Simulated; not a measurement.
## Computed properties of ScF3

```
CELL_PARAMETERS angstrom
2.87273 1.65857 2.35612
-2.87273 1.65857 2.35612
0.00000 -3.31714 2.35612
ATOMIC_POSITIONS crystal
Sc 0.00000 0.00000 0.00000
F 0.50000 0.98843 0.01157
F 0.01157 0.50000 0.98843
F 0.98843 0.01157 0.50000
```

Atoms are numbered in the order listed.

Structure from Materials Project entry mp-559092 (possibly hypothetical), not relaxed further.

Methods: DFT, LDA, all-electron LAPW, scalar-relativistic; DFT, LDA, PAW with the program's default frozen-core files, scalar-relativistic; DFT, LDA, all-electron PAW with datasets made for the crystal, scalar-relativistic.

For LAPW: a Γ-centred 8×8×8 k mesh, Fermi–Dirac smearing of 0.01 eV, basis error target 1 meV/atom, no spin polarisation. PAW takes a cutoff of 420 eV at this cell (files made with PBE, cores remade for this functional). The crystal-made all-electron datasets (AE datasets) take a cutoff of 380 eV at this cell. The runs share mesh, smearing and spin set-up. Values come from LAPW unless marked.

```yaml
Pressure_at_this_cell: -6.57 GPa
Band_gap: 5.99 eV, indirect from T (0.5, 0.5, 0.5) to Γ
Largest_force: 0.00198 Ha/bohr on F2
Smallest_direct_gap_on_the_path: 6.51 eV
Löwdin_charges_with_0.08_e_of_the_cell_spilling_out_of_the_atomic_basis_so_their_sizes_and_signs_hang_on_that_basis: Sc1 1.45, F2 -0.46 e
Bader_charges_from_the_PAW_run: Sc1 +2.20, F2 -0.73 e
Field_gradients_Vzz_crystal-made_datasets: Sc1 -0.10 (η = 0.00), F2 6.34 (η = 0.01) in 10²¹ V/m²
Volume_per_atom: 16.84 Å³
```

Run times: 3 timed runs behind this (inputs of 4 atoms) needed 31 to 49 s of wall time each, on one thread (processor not recorded). Launch command: `dft run input.yaml --threads 1 --pin off --max-ram 3072MiB --backend cpu --events-out ev --progress --plain --runs-dir out`. The program was a development build.
